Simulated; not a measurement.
## Calculated Ti-47 nuclear quadrupole resonance for Ti3O5

Cell: a Materials Project structure (computed, not necessarily an observed phase).

```cif
data_Ti3O5
_symmetry_space_group_name_H-M 'Cc'
_symmetry_Int_Tables_number 9
_cell_length_a 10.1895
_cell_length_b 5.0462
_cell_length_c 7.2010
_cell_angle_alpha 90.000
_cell_angle_beta 112.319
_cell_angle_gamma 90.000
loop_
_atom_site_label
_atom_site_type_symbol
_atom_site_symmetry_multiplicity
_atom_site_Wyckoff_symbol
_atom_site_fract_x
_atom_site_fract_y
_atom_site_fract_z
Ti1 Ti 4 a 0.8705 0.0090 0.7790
Ti3 Ti 4 a 0.1284 0.0140 0.7178
Ti5 Ti 4 a 0.5014 0.9976 0.5041
O7 O 4 a 0.3107 0.1605 0.8450
O8 O 4 a 0.4994 0.1896 0.2509
O9 O 4 a 0.5803 0.6574 0.4406
O11 O 4 a 0.6888 0.8404 0.1548
O12 O 4 a 0.4207 0.3422 0.5578
```

One atom of each set is listed; the run and its k-mesh use a cell of 16 atoms with edges of 5.69, 5.69, 7.20 Å.

Method: Kohn–Sham DFT, PBE, plane waves and PAW (field gradients read without the response of the frozen cores, which leaves them typically 4 to 6 % off), scalar-relativistic, 420 eV cutoff, Γ-centred 7×7×5 k-points, Fermi–Dirac smearing 0.05 eV.

Ti-47: I = 5/2, Q = 302.0 mb (year-2017 value). Static lattice, zero field.

Q: Predict the zero-field Ti-47 lines of each site.

A: For I = 5/2 and η = 0 the lines are 3|C_Q|/20 and twice that; η pulls their ratio below 2. At large η the states mix, and weaker lines appear at sums of the main ones; lines under 5 % of the strongest are left out.

```
site  atoms  V_zz (10²¹ V/m²)  C_Q (MHz)     η  line frequencies (MHz)
 Ti1      2             -2.53      -18.5  0.80        4.27, 5.05, 9.32
 Ti3      2             -2.33      -17.0  0.53              3.24, 4.86
 Ti5      2              1.55       11.3  0.92        2.85, 3.04, 5.88
```

Q: And for ⁴⁹Ti (I = 7/2, Q = 247.0 mb) on Ti1?

A: C_Q scales with Q to -15.1 MHz, with lines at 1.97, 2.46, 3.02, 4.43 MHz.

The largest force is 0.3 eV/Å, so the atoms aren't at the calculated equilibrium and relaxing them would move these values. The run finds no gap above 0.1 eV (a metal, or nearly one), so the gradients can move by 10 % or more with the k-mesh. Semilocal functionals can leave a metal where correlation in the d or f shell opens a gap in the real compound, and that would change the values at and beside Ti.

The run took 36 s of wall time (36 s of CPU time) and 0.96 GiB at its peak, on 1 thread of AMD EPYC 9R45 (Zen 5) (x86_64; 16 cores open to the job, memory cap 3.0 GiB, no GPU), a shared host with a load of 0.2 a core.
